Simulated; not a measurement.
YbSn3: the effect of functional

The system is YbSn3.

```xyz
4
Lattice="4.8610 0.0000 0.0000 0.0000 4.8610 0.0000 0.0000 0.0000 4.8610" Properties=species:S:1:pos:R:3 pbc="T T T"
Yb    0.0000    0.0000    0.0000
Sn    2.4305    2.4305    0.0000
Sn    2.4305    0.0000    2.4305
Sn    0.0000    2.4305    2.4305
```

Alike in all runs:

* Program: an electronic-structure code
* Task: band structure
* Potentials or basis: built-in PAW
* k mesh: 3 × 3 × 3
* Occupations: fermi-dirac, width 0.05 eV
* Spin: collinear spin, ferromagnetic start
* Starting moments: [1.0, 0.0, 0.0, 0.0] μB

```tsv
functional	cutoff	pressure (GPa)
LDA	420 eV (not typed: the program's choice for these potentials)	-8.7
PBEsol	420 eV (not typed: the program's choice for these potentials)	-7.2
r2SCAN	500 eV (not typed: the program's choice for these potentials)	?
```

Question: What does the run with functional r2SCAN give?

Answer: Pressure -5.9 GPa.

Caveats: all runs use coarse meshes; the PAW data sets come from PBE, with cores solved anew for the run's functional, which leaves a small shift of forces and pressure; the starting moments weren't kept; the magnetic or orbital state may not be the lowest (some runs).

Wall time of the runs with 4 atoms in the input: PBEsol band structure, 13 s; LDA band structure, 21 s; r2SCAN band structure, 25 s. They ran on 2 threads of Arm Neoverse V1. Each time covers all that its run computed. The hosts were shared, so the times are rough. The program was a development build.
